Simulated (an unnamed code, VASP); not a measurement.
## Two plane-wave programs on AlPt

```
CELL_PARAMETERS angstrom
4.91627 0.00000 0.00000
0.00000 4.91627 0.00000
0.00000 0.00000 4.91627
ATOMIC_POSITIONS crystal
Al 0.84404 0.84404 0.84404
Al 0.65596 0.15596 0.34404
Al 0.34404 0.65596 0.15596
Al 0.15596 0.34404 0.65596
Pt 0.15488 0.15488 0.15488
Pt 0.34512 0.84512 0.65488
Pt 0.65488 0.34512 0.84512
Pt 0.84512 0.65488 0.34512
```

The cell is a database's computed one.

Alike in both runs: task single point; functional PBE; k mesh 8 × 8 × 8; occupations gaussian, width 0.1 eV; no spin polarisation.

|  | VASP | unnamed code |
| --- | --- | --- |
| version | VASP 6.6.1 | unnamed code |
| potentials or method | VASP PAW PBE potentials, release 64 (Al, Pt) | scalar-relativistic, plane waves, PAW |
| plane-wave cutoff (eV) | 520 | 420 |
| valence electrons in the cell | 52 | 84 |

The unnamed code gave:

* gap on the k mesh at the Fermi level (eV): none
* pressure (GPa): 0.0

Q: Which values does VASP return?

A: gap on the k mesh at the Fermi level (eV): none; pressure (GPa): -0.2.

A gap of «none» marks a metal or a gap that the smearing closes. With one functional, cell and mesh, what is left measures potentials, basis and numerics. The two sets of potentials don't hold the same shells in valence.

The runs have no spin-orbit coupling, so splittings on Pt are missing.

How long it took:

- unnamed code: 72 s of wall time on 4 threads of an Arm Neoverse V1, started by `dft run input.yaml --threads 4 --pin off --max-ram 10240MiB --backend cpu --events-out ev --progress --plain --runs-dir out`.

Each run was timed once on a host shared with other jobs, which can slow it. A run may also have computed things that aren't shown. The unnamed code was a development build. These times show the scale of the cost.
